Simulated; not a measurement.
## MgSe under changes of volume

One of the cells (20.246 Å³/atom); the others are scaled copies at fixed shape and fractional positions:

```
Se Mg
1.0
     0.00000    2.72550    2.72550
     2.72550    0.00000    2.72550
     2.72550    2.72550    0.00000
Se Mg
1 1
Direct
  0.50000 0.50000 0.50000
  0.00000 0.00000 0.00000
```

* Program: an electronic-structure code
* Functional: LDA
* Potentials or basis: all-electron LAPW, scalar-relativistic
* Cutoff: 192 eV (chosen from the basis error)
* Basis error allowed: 0.001 eV/atom
* k mesh: 8 × 8 × 8
* Occupations: fermi-dirac, width 0.05 eV
* Spin: no spin polarisation

| volume (Å³/atom) | energy over the lowest point (meV/atom) | pressure (GPa) | gap on the mesh (eV) |
| --- | --- | --- | --- |
| 19.031 | 3.41 | 2.2 | 1.76 |
| 19.436 | 0.00 | 0.6 | 1.73 |
| 19.841 | 0.34 | -0.8 | 1.70 |
| 20.246 | 4.09 | -2.1 | 1.66 |
| 20.651 | 10.86 | -3.2 | 1.63 |
| 21.056 | 20.40 | -4.3 | 1.60 |
| 21.461 | ? | ? | ? |

Problem. What does the run at 21.461 Å³/atom give?

Solution. Energy over the lowest point 32.40 meV/atom; pressure -5.2 GPa; gap on the mesh 1.57 eV.

Worked out: A Birch-Murnaghan fit of order 3 (a polynomial in V^(-2/3)) to the other rows has its minimum at 19.60 Å³/atom with B0 = V·E''(V) = 69 GPa and B' = 4.1. It gives 32.41 meV/atom at 21.461 Å³/atom, against the run's 32.40, and -dE/dV = -5.2 GPa, against -5.2. A straight line through the other rows of the gap, of slope -1.61 eV per unit of ln V, extrapolates to 1.57 eV, against the run's 1.57.

Energies are extrapolated to zero smearing.

A mesh can miss the band edges. Spin-orbit coupling on Se is left out.

Run times: 7 timed runs behind this (LDA single point; inputs of 2 atoms) took 4.1 to 5 s of wall time each (median 4.2 s), on one thread of Arm Neoverse V1. Launch command: `dft run input.yaml --threads 1 --pin off --max-ram 3072MiB --backend cpu --events-out ev --progress --plain --runs-dir out`. The hosts were shared with other jobs. The program was a development build.
